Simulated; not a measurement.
# Ni₃Ge as a strained film

Computed with DFT PBE, scalar-relativistic, plane waves, PAW. Run with 420 eV cutoff, 14×14×14 k-mesh, Gaussian smearing of 0.10 eV, no spin polarisation.

Reference structure (relaxed):

```
Ni Ge
1.0
     3.57792    0.00000    0.00000
     0.00000    3.57792    0.00000
     0.00000    0.00000    3.57792
Ni Ge
3 1
Direct
  0.50000 0.00000 0.50000
  0.00000 0.50000 0.50000
  0.50000 0.50000 0.00000
  0.00000 0.00000 0.00000
```

The a-b plane is strained alike in both directions, as on a substrate, while c and the atoms relax within the symmetry that the strain leaves. Stress is positive in compression; energies are free energies at the smearing used, per atom. In a metal the modulus and the response of c depend on the k mesh and the smearing, and in simple metals such as Al they can be off by tens of per cent.

| strain (%) | c (Å) | σ in plane (GPa) | ΔE (meV/atom) |
| --- | --- | --- | --- |
| -4.5 | 3.7420 | 16.47 | 47.81 |
| -3.0 | 3.6889 | 9.88 | 19.78 |
| -1.5 | 3.6343 | 4.44 | 4.61 |
| +0.0 | 3.5779 | 0.00 | 0.00 |
| +1.5 | 3.5203 | -3.64 | 4.04 |
| +3.0 | 3.4614 | -6.57 | 15.09 |
| +4.5 | 3.3986 | -8.71 | 31.53 |

**Question.** Get the biaxial modulus twice, from the stresses and from the energies of the innermost pair.

**Answer.** From stress: M = −Δσ/Δε = (4.44 − (-3.64)) / 0.030 = 269 GPa. Two in-plane directions each store σε/2, so the energy density is Mε²: M = (mean ΔE)/(V ε²) = 4.32 meV / (11.451 Å³ × 0.015²) × 0.16022 GPa Å³/meV = 269 GPa. The two agree.

**Question.** How well does Mε², with M from the stresses, predict the outermost points?

**Answer.** 39.0 meV predicted against 47.8 computed at -4.5 %; 39.0 meV predicted against 31.5 computed at +4.5 %. Compression costs more than stretching, the usual sign of bonds that stiffen as they shorten.

**Question.** How does c respond, and up to what thickness can a film with 1 % or 2 % misfit stay coherent on a thick substrate?

**Answer.** c answers with ε_c = −1.06 ε. In an isotropic solid that ratio is 2ν/(1 − ν), so ν = r/(2 + r) = 0.35. A film of thickness h stores Mε²h per area, 26.9 mJ/m² per nm at 1 %. The Matthews–Blakeslee balance for pure edge misfit dislocations, h = b/(8πf(1 + ν)) × (ln(h/b) + 1), with b taken as the in-plane vector a = 3.58 Å, solved by iteration, gives 3.5 nm at f = 1 % and 1.1 nm at 2 %. This is an isotropic estimate in which the moduli cancel; the real Burgers vector, glide system, anisotropy and slow kinetics can shift it by a factor of a few, mostly upward.

Cost: 7 runs of about 19 core-minutes in all, on AMD EPYC 7R43 (Zen 3) (shared hosts).